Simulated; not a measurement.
A 4-atom cell of NaHF₂ (C2) from a materials database, relaxed with r2SCAN, was run under altered settings. All numbers are computed, without spin polarisation but where a row says otherwise.

```
Na H F
1.0
     2.47828   -2.83312   -0.02340
     2.47828    2.83312   -0.02340
    -0.53491    0.00000    3.09258
Na H F
1 1 2
Direct
  0.26069 0.73931 0.50000
  0.90293 0.09707 0.00000
  0.12855 0.28806 0.90083
  0.71194 0.87145 0.09917
```

The base run's other keys:
```yaml
kpoints:
  mp_grid: { grid: [4, 4, 4] }
hamiltonian:
  xc: hse06
scf:
  occupations: { method: fixed }
  n_extra_bands: 5
```

It takes 12 iterations with 853 plane waves at 420 eV and 24 k points, and leaves a mean stress of +0.86 GPa. The gap over this mesh is 9.000 eV. It ran on 4 threads of Intel(R) Xeon(R) Processor @ 2.50GHz (Skylake/Cascade Lake), on a shared host.

Outcomes, with energy and stress as changes against the base:

| setting | outcome | ΔF (meV/atom) | Δ mean stress (GPa) | gap on the mesh (eV) | iterations | wall time |
| --- | --- | --- | --- | --- | --- | --- |
| PBE hybrid, exx coeff 0.05, omega 0.2078 1/Å | converged | – | +1.9 | 7.214 | 9 | 20 s |
| hamiltonian.xc: cam_b3lyp | converged | – | -1.1 | 12.107 | 14 | 23 s |
| PBE hybrid, exx coeff 0.75, unscreened | converged | – | -4.3 | 15.854 | 23 | 27 s |
| scf.occupations: cold 0.05 | converged | 0.0 | 0.0 | 9.000 | 13 | 19 s |

A dash marks a value that wasn't obtained or can't be compared. Stress is positive in compression. The base took 20 s.

- PBE hybrid, exx coeff 0.05, omega 0.2078 1/Å. That is 5 % exact exchange, screened with ω = 0.2078 1/Å, against HSE06's 25 % screened at 0.208 1/Å. The mean stress moves by +1.9 GPa and the gap on the mesh by -1.786 eV (to 7.214). Totals of different functionals aren't comparable.
- hamiltonian.xc: cam_b3lyp. The mean stress moves by -1.1 GPa and the gap on the mesh by +3.108 eV (to 12.107). It's another functional on the same cell, so totals aren't comparable.
- PBE hybrid, exx coeff 0.75, unscreened. That is 75 % exact exchange, at all ranges, against HSE06's 25 % screened at 0.208 1/Å. The mean stress moves by -4.3 GPa and the gap on the mesh by +6.854 eV (to 15.854). Totals of different functionals aren't comparable.

Within 1 meV an atom, 0.1 GPa and 0.005 eV of the base stay: scf.occupations: cold 0.05.

The program warns that its thresholds are loose for a hybrid's stress.

The meshes of the hybrids are coarse, so their gaps aren't converged to the digits shown.
